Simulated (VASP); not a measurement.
A run of VASP 6.6.1 is set up as follows.

Contents of INCAR:

```
ALGO = Fast
EDIFF = 1E-6
ENCUT = 520
GGA = PE
ISIF = 2
ISMEAR = 0
LASPH = T
LCHARG = F
LREAL = F
LWAVE = F
NBANDS = 15
NELM = 100
PREC = Accurate
SIGMA = 0.05
```

Contents of KPOINTS:

```
k-points
0
Gamma
  7 7 7
```

POSCAR

```
CSO
1.0
    3.2939890256      1.9017854506      2.0235195782
   -3.2939890256      1.9017854506      2.0235195782
    0.0000000000     -3.8035709013      2.0235195782
S O C
1 1 1
Cartesian
    0.0000000000     -0.0000000001      3.2841965577
    0.0000000000     -0.0000000001      6.0189164914
    0.0000000000     -0.0000000001      4.8425029143
```

Potentials or basis: VASP PAW PBE potentials, release 64 (S, O, C).

The run is started by

```console
$ cat potpaw_PBE.64/S/POTCAR potpaw_PBE.64/O/POTCAR potpaw_PBE.64/C/POTCAR > POTCAR
$ mpirun -np 1 vasp_std > vasp.out
```

Estimate the band gap on the k mesh.

4.93 eV, indirect (least direct gap 5.06 eV).

Estimate the largest force.

0.029 eV/Å.

Estimate the pressure.

0.2 GPa.

Stress tensor (GPa, compression positive):
```
0.22 0.00 0.00
0.00 0.22 0.00
0.00 0.00 0.13
```

Caveat: the standard files for N, O and F lose accuracy on very short bonds; an odd mesh through Γ misses points on the zone boundary, where band edges often lie. As with any semilocal functional, this PBE gap is likely too small.

Time and hardware: the PBE single point behind this (3 atoms in its input) needed 24 s on one MPI rank of AMD EPYC 9R45 (Zen 5). The host was shared with other jobs, which can slow a run.
